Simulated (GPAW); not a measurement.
Crystal: Ba.

```xyz
1
Lattice="-2.5065 2.5065 2.5065 2.5065 -2.5065 2.5065 2.5065 2.5065 -2.5065" Properties=species:S:1:pos:R:3 pbc="T T T"
Ba    0.0000    0.0000    0.0000
```

* Program: GPAW 26.7.0
* Task: relaxation of cell and atoms
* Functional: RPBE
* Potentials or basis: the program's PAW data sets (release 1.2.1) made for this functional
* Cutoff: 600 eV
* Basis: pw
* k mesh: 7 × 7 × 7
* Occupations: fermi-dirac, width 0.05 eV
* Spin: no spin polarisation

At the start: pressure 0.8 GPa; volume 62.99 Å³/atom.

**Question.** How do energy, volume and symmetry change on relaxing?

**Answer.** Over 3 steps the energy falls by 16.5 meV/atom and the volume is 69.07 Å³/atom (+9.7 %); space group Im-3m (No. 229, to 0.05 Å).

The path:
| step | energy change (eV) | largest force (eV/Å) | pressure (GPa) | volume (Å³) |
| --- | --- | --- | --- | --- |
| 1 | 0.0000 | 0.0000 | 0.84 | 62.99 |
| 2 | -0.0045 | 0.0000 | 0.70 | 63.88 |
| 3 | -0.0165 | 0.0000 | 0.02 | 69.07 |

Final structure:
```yaml
crystal:
  lattice:
    - [-2.58470, 2.58470, 2.58470]
    - [2.58470, -2.58470, 2.58470]
    - [2.58470, 2.58470, -2.58470]
  atoms:
    - { symbol: Ba, position: [0.00000, 0.00000, 0.00000] }
```

Caveat: the real-space grid changes only in steps as the cell moves.

Timing: the RPBE cell relaxation behind this took 25 s on one thread of Arm Neoverse V1. The host was shared with other jobs, which can slow a run.
